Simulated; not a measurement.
Runs of the program on CsO2. Symmetry: I4/mmm, No. 139, tetragonal system. The conventional cell has a = 4.477 Å, b = 4.477 Å, c = 7.350 Å, α = 90.00°, β = 90.00°, γ = 90.00°. Cs (site symmetry 4/mmm) has 10 O at 3.08 to 3.22 Å as nearest neighbours. O (site symmetry 4mm) is surrounded by 1 O at 1.19 Å.

```tsv
screening (1/Å)	gap on the mesh (eV)	pressure (GPa)	largest force (eV/Å)
0.15	none	5.8	7.97
0.3	none	5.9	(b)
0.4	none	6.0	8.06
0.1	none	5.7	7.96
0.2	none	5.8	(a)
```

Alike in all rows: task single point; level HSE06 form with a typed share of exact exchange; potentials or basis built-in PAW; no spin polarisation; cell as given; k mesh 4 × 4 × 4; cutoff (eV) 420; smearing fermi-dirac 0.05 eV; the mesh is coarse, so values aren't converged.

**Question.** Fill in the values left out.

**Answer.** (a) 7.98; (b) 8.01.

Caveats: all runs use coarse meshes; an odd number of electrons without spin polarisation forces a metal; a magnetic or distorted state may lie lower; the PAW data sets come from PBE, with cores solved anew for the run's functional, which leaves a small shift of forces and pressure; the thresholds are loose for stress.

A k mesh can miss the band edges, and the runs leave out spin-orbit coupling on Cs.

A gap of «none» marks a metal or a gap under the smearing width.

Time and hardware: 5 timed runs behind this (inputs of 3 atoms) needed 23 to 26 s of wall time each (median 25 s), on 2 threads of Intel Xeon 6975P-C (Granite Rapids). Launch command: `dft run input.yaml --threads 2 --pin off --max-ram 5632MiB --backend cpu --events-out ev --progress --plain --runs-dir out`. The hosts were shared, and the program was a development build.
